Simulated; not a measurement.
**Br: the effect of functional**

The system is Br.

```
Br
1.0
     3.38552   -2.33793    0.00000
     3.38552    2.33793    0.00000
     0.00000    0.00000    8.75993
Br
4
Direct
  0.36510 0.63490 0.39010
  0.13490 0.86510 0.89010
  0.63490 0.36510 0.60990
  0.86510 0.13490 0.10990
```

The cell isn't the ideal one: volume scaled by 1.02.

Alike in all runs:

* Program: an electronic-structure code
* Task: single point
* Potentials or basis: all-electron LAPW, scalar-relativistic
* Cutoff: 313 eV (chosen from the basis error)
* Basis error allowed: 0.002 eV/atom
* k mesh: 7 × 7 × 3
* Occupations: fermi-dirac, width 0.05 eV
* Spin: no spin polarisation

```tsv
functional	gap on the mesh (eV)	pressure (GPa)	largest force (eV/Å)
LDA	?	?	?
PBEsol	1.79	-0.4	0.50
r2SCAN	2.16	0.2	0.37
```

Q: What does the run with functional LDA give?

A: gap on the mesh 1.70 eV; pressure -1.7 GPa; largest force 0.48 eV/Å.

Caveats: an odd mesh through Γ misses points on the zone boundary, where band edges often lie.

Wall time of the runs with 4 atoms in the input: LDA single point, 30 s; PBEsol single point, 34 s; r2SCAN single point, 35 s. They ran on 2 threads of Arm Neoverse V2. Each time covers all that its run computed. The hosts were shared, and the program was a development build.
